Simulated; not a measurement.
ZrIr: levels along high-symmetry lines

```
CELL_PARAMETERS angstrom
3.31800 0.00000 0.00000
0.00000 3.31800 0.00000
0.00000 0.00000 3.31800
ATOMIC_POSITIONS crystal
Zr 0.50000 0.50000 0.50000
Ir 0.00000 0.00000 0.00000
```

Atom numbers follow the list: Zr1, Ir2.

The cell comes from COD entry 1523583, which wasn't checked; take it as a given geometry.

Spin polarisation is left out, and whether a magnetic state lies lower isn't shown here.

No spin–orbit coupling, which matters for the heavy atoms here.

Method: DFT, PBEsol, all-electron LAPW, scalar-relativistic.

Settings: a Γ-centred 10×10×10 k mesh, Fermi–Dirac smearing of 0.05 eV, basis error target 0.25 meV/atom, no spin polarisation.

Points in fractions of the reciprocal vectors of this cell: Γ (0, 0, 0), X (0, 0.5, 0), M (0.5, 0.5, 0), R (0.5, 0.5, 0.5). The path joins them by straight lines in the order Γ–X–M–Γ–R–X–R–M; legs that retrace an earlier one aren't tabulated. Energies are in eV from the Fermi level.

**Question.** Metal or insulator at this level of theory?

**Answer.** No gap opens: metallic or semimetallic.

**Question.** Tabulate bands 33 to 39, counted from the lowest band of the run, along the path.

**Answer.** 
| k (1/Å) | point | band 33 | band 34 | band 35 | band 36 | band 37 | band 38 | band 39 |
| --- | --- | --- | --- | --- | --- | --- | --- | --- |
| 0.00 | Γ | -2.39 | -2.39 | -2.39 | 1.28 | 1.28 | 4.21 | 4.21 |
| 0.14 |  | -2.41 | -2.41 | -2.37 | 1.16 | 1.32 | 3.81 | 3.81 |
| 0.27 |  | -2.44 | -2.44 | -2.29 | 0.84 | 1.41 | 3.02 | 3.02 |
| 0.41 |  | -2.48 | -2.48 | -2.17 | 0.36 | 1.46 | 2.21 | 2.21 |
| 0.54 |  | -2.51 | -2.51 | -2.02 | -0.20 | 1.24 | 1.52 | 1.52 |
| 0.68 |  | -2.52 | -2.52 | -1.87 | -0.75 | 0.67 | 0.98 | 0.98 |
| 0.81 |  | -2.52 | -2.52 | -1.77 | -1.19 | 0.06 | 0.64 | 0.64 |
| 0.95 | X | -2.52 | -2.52 | -1.72 | -1.36 | -0.19 | 0.52 | 0.52 |
| 1.08 |  | -2.60 | -2.50 | -1.94 | -1.12 | -0.30 | 0.72 | 0.80 |
| 1.22 |  | -2.81 | -2.39 | -2.28 | -0.57 | -0.45 | 1.10 | 1.45 |
| 1.35 |  | -3.09 | -2.85 | -1.77 | -0.54 | 0.10 | 1.44 | 2.22 |
| 1.49 |  | -3.25 | -2.76 | -1.09 | -0.58 | 0.78 | 1.60 | 3.00 |
| 1.62 |  | -3.55 | -1.98 | -0.58 | -0.33 | 1.39 | 1.45 | 3.69 |
| 1.76 |  | -3.74 | -1.16 | -0.57 | 0.32 | 0.99 | 1.79 | 4.19 |
| 1.89 | M | -3.80 | -0.72 | -0.49 | 0.60 | 0.60 | 1.92 | 4.34 |
| 2.08 |  | -3.64 | -1.31 | -1.02 | 0.55 | 0.97 | 1.70 | 3.92 |
| 2.28 |  | -3.17 | -2.31 | -2.03 | 0.35 | 1.22 | 1.32 | 2.94 |
| 2.47 |  | -3.30 | -2.72 | -2.54 | 0.25 | 0.84 | 1.39 | 1.99 |
| 2.66 |  | -2.98 | -2.72 | -2.06 | 0.72 | 0.76 | 1.35 | 1.63 |
| 2.85 |  | -2.69 | -2.53 | -2.07 | 0.86 | 1.30 | 1.97 | 2.23 |
| 3.04 |  | -2.47 | -2.42 | -2.29 | 1.14 | 1.28 | 3.41 | 3.42 |
| 3.23 | Γ | -2.39 | -2.39 | -2.39 | 1.28 | 1.28 | 4.21 | 4.21 |
| 3.47 |  | -2.49 | -2.49 | -2.22 | 1.18 | 1.18 | 2.81 | 3.79 |
| 3.70 |  | -2.77 | -2.77 | -2.11 | 1.10 | 1.10 | 1.28 | 2.98 |
| 3.94 |  | -3.16 | -3.16 | -3.01 | 1.19 | 1.19 | 1.79 | 2.26 |
| 4.17 |  | -3.50 | -3.29 | -3.29 | 0.91 | 0.91 | 2.35 | 2.35 |
| 4.40 |  | -3.48 | -2.81 | -2.81 | 0.22 | 0.22 | 3.21 | 3.21 |
| 4.64 |  | -2.69 | -2.54 | -2.54 | -0.39 | -0.39 | 3.59 | 4.10 |
| 4.87 | R | -2.46 | -2.46 | -2.46 | -0.64 | -0.64 | 2.69 | 4.49 |
| 5.06 |  | -2.69 | -2.66 | -2.22 | -0.58 | -0.41 | 3.31 | 4.11 |
| 5.26 |  | -3.06 | -2.98 | -1.84 | -0.51 | 0.05 | 3.22 | 4.03 |
| 5.45 |  | -3.42 | -3.07 | -1.67 | -0.46 | 0.45 | 2.13 | 3.75 |
| 5.64 |  | -3.38 | -2.98 | -1.78 | -0.42 | 0.64 | 1.01 | 3.60 |
| 5.83 |  | -3.13 | -2.65 | -2.07 | -0.37 | -0.04 | 0.64 | 2.70 |
| 6.02 |  | -2.78 | -2.38 | -2.10 | -0.92 | -0.31 | 0.56 | 1.29 |
| 6.21 | X | -2.52 | -2.52 | -1.72 | -1.36 | -0.19 | 0.52 | 0.52 |
| 7.55 | R | -2.46 | -2.46 | -2.46 | -0.64 | -0.64 | 2.69 | 4.49 |
| 7.69 |  | -2.83 | -2.31 | -2.31 | -0.65 | -0.51 | 3.01 | 4.24 |
| 7.82 |  | -3.58 | -1.93 | -1.93 | -0.66 | -0.37 | 3.68 | 3.87 |
| 7.96 |  | -3.77 | -1.41 | -1.41 | -0.67 | -0.34 | 3.07 | 4.43 |
| 8.09 |  | -3.80 | -0.80 | -0.80 | -0.69 | -0.38 | 2.56 | 4.40 |
| 8.23 |  | -3.81 | -0.70 | -0.43 | -0.17 | -0.17 | 2.20 | 4.37 |
| 8.36 |  | -3.80 | -0.71 | -0.48 | 0.37 | 0.37 | 1.99 | 4.35 |
| 8.50 | M | -3.80 | -0.72 | -0.49 | 0.60 | 0.60 | 1.92 | 4.34 |

Run time: the run behind this (2 atoms in its input) took 47 s of wall time on one thread of Arm Neoverse V2, with a peak memory of 0.47 GiB. The command was `dft run input.yaml --threads 1 --pin off --max-ram 3072MiB --backend cpu --events-out ev --progress --plain --runs-dir out`. The host was shared with other jobs. The program was a development build.
